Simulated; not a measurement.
CrB: enthalpy under pressure, worked through

These are results of DFT PBEsol, scalar-relativistic, plane waves, PAW, not measurements. (420 eV cutoff, 16×16×14 k-mesh, Gaussian smearing of 0.10 eV, no spin polarisation)

Reference structure (relaxed):

```xyz
4
Lattice="1.4467 -3.8867 0.0000 1.4467 3.8867 0.0000 0.0000 0.0000 2.8937" Properties=species:S:1:pos:R:3 pbc="T T T"
Cr    1.4467   -2.7560    2.1702
Cr    1.4467    2.7560    0.7234
B     1.4467   -0.5071    2.1702
B     1.4467    0.5071    0.7234
```

Cell and atoms were relaxed at each target pressure within the start's symmetry (Cmcm), at zero temperature; other phases can be more stable under pressure. H = E + PV with P the target; E is the free energy at the smearing used, whose derivative the pressure is, per atom and counted from zero pressure. Spin polarisation was left out, and a magnetic state may lie lower. The mesh named is that at zero pressure; some other pressures ran on another.

| P (GPa) | V (Å³/atom) | E − E0 (meV) | H − H0 (meV) |
| --- | --- | --- | --- |
| 0 | 8.135 | 0.0 | 0.0 |
| 3 | 8.060 | 0.7 | 151.6 |
| 8 | 7.943 | 4.7 | 401.3 |
| 15 | 7.793 | 15.4 | 745.0 |
| 30 | 7.512 | 54.5 | 1461.1 |
| 60 | 7.068 | 177.4 | 2824.3 |

Task: Thermodynamics gives dH/dP = V along a relaxed path. Integrate V over P by the trapezoid rule and compare with the computed enthalpies.

Result: With 1 eV/Å³ = 160.22 GPa, each step adds the mean volume times ΔP / 160.22:
```csv
P (GPa),∫V dP (meV),H − H0 (meV),difference (meV)
3,151.6,151.6,0.0
8,401.3,401.3,0.0
15,745.1,745.0,0.1
30,1461.5,1461.1,0.5
60,2826.5,2824.3,2.3
```

V(P) curves upward, so the trapezoid rule runs high; integrating a smooth curve through the same points (P as a polynomial of degree 4 in ln V) puts that excess at about 2.6 meV at 60 GPa, against the 2.3 meV found.

Task: At 60 GPa, how much of the enthalpy change is stored energy and how much is the PV term?

Result: E rises by 177 meV/atom and PV is 60 × 7.068 / 160.22 = 2647 meV/atom, so PV makes 94 % of ΔH. So between rival structures at high pressure a small difference in volume can outweigh the difference in energy: 1 % of this volume is worth 26.5 meV/atom at this pressure.

Task: What bulk modulus do the lowest pressures give?

Result: From the pressures that the runs reached, -3.02 GPa (8.213 Å³) and 3.03 GPa (8.060 Å³), B = −ΔP/Δln V = 6.05 / 0.0189 = 320 GPa, a mean over that range.

Time and hardware: 7 of the runs behind this (inputs of 4 atoms) took 88 s to 3.1 min of wall time each (median 1.9 min), on one thread of Arm Neoverse V1. Of these: PBEsol cell relaxation, 88 s. Launch command: `dft run input.yaml --threads 1 --pin off --max-ram 2560MiB --backend cpu --events-out ev --progress --plain --runs-dir out`. The hosts were shared with other jobs. The program was a development build.
